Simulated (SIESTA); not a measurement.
## MgSe under changes of volume

One of the cells (26.170 Å³/atom); the others are scaled copies at fixed shape and fractional positions:

```
CELL_PARAMETERS angstrom
0.00000 2.96893 2.96893
2.96893 0.00000 2.96893
2.96893 2.96893 0.00000
ATOMIC_POSITIONS crystal
Se 0.75000 0.75000 0.75000
Mg 0.00000 0.00000 0.00000
```

The cell comes from a database or a generator and needn't be the stable form of this composition.

| Item | Value |
| --- | --- |
| Program | SIESTA 5.4.2 |
| Functional | PBEsol |
| Potentials or basis | PseudoDojo 0.4 standard (PBEsol files) |
| Basis | DZP (energy shift 0.003 Ry; two zetas on semicore shells) |
| Grid cutoff | 800 Ry |
| Energy shift | 0.003 Ry |
| k mesh | 8 × 8 × 8 |
| Occupations | fermi-dirac, width 0.05 eV |
| Spin | no spin polarisation |

```tsv
volume (Å³/atom)	energy over the lowest point (meV/atom)	pressure (GPa)	gap on the mesh (eV)
24.600	29.17	4.7	2.79
25.123	16.02	3.4	2.70
25.646	?	?	?
26.170	1.82	1.1	2.53
26.693	0.00	0.1	2.44
27.216	1.15	-0.8	2.36
27.740	4.97	-1.5	2.29
```

**Question.** What does the run at 25.646 Å³/atom give?

**Answer.** Energy over the lowest point 7.03 meV/atom; pressure 2.1 GPa; gap on the mesh 2.61 eV.

Worked out: A Birch-Murnaghan fit of order 3 (a polynomial in V^(-2/3)) to the other rows has its minimum at 26.74 Å³/atom with B0 = V·E''(V) = 46 GPa and B' = 4.8. It gives 7.05 meV/atom at 25.646 Å³/atom, against the run's 7.03, and -dE/dV = 2.1 GPa, against 2.1. A straight line through the other rows of the gap, of slope -4.2 eV per unit of ln V (its deformation potential), gives 2.61 eV, against the run's 2.61.

Energies are extrapolated to zero smearing.

Caveats: the basis of atomic orbitals isn't converged, which shifts pressures, moduli and gaps.

A mesh can miss the band edges. Spin-orbit coupling on Se is left out.

Time and hardware: 7 timed runs behind this (PBEsol single point; inputs of 2 atoms) needed 22 to 27 s of wall time each (median 23 s), on one thread of Intel Xeon Platinum 8488C (Sapphire Rapids). Launch command of the longest: `siesta MgSe.fdf > MgSe.out 2>&1`. The hosts were shared, so the times are rough.
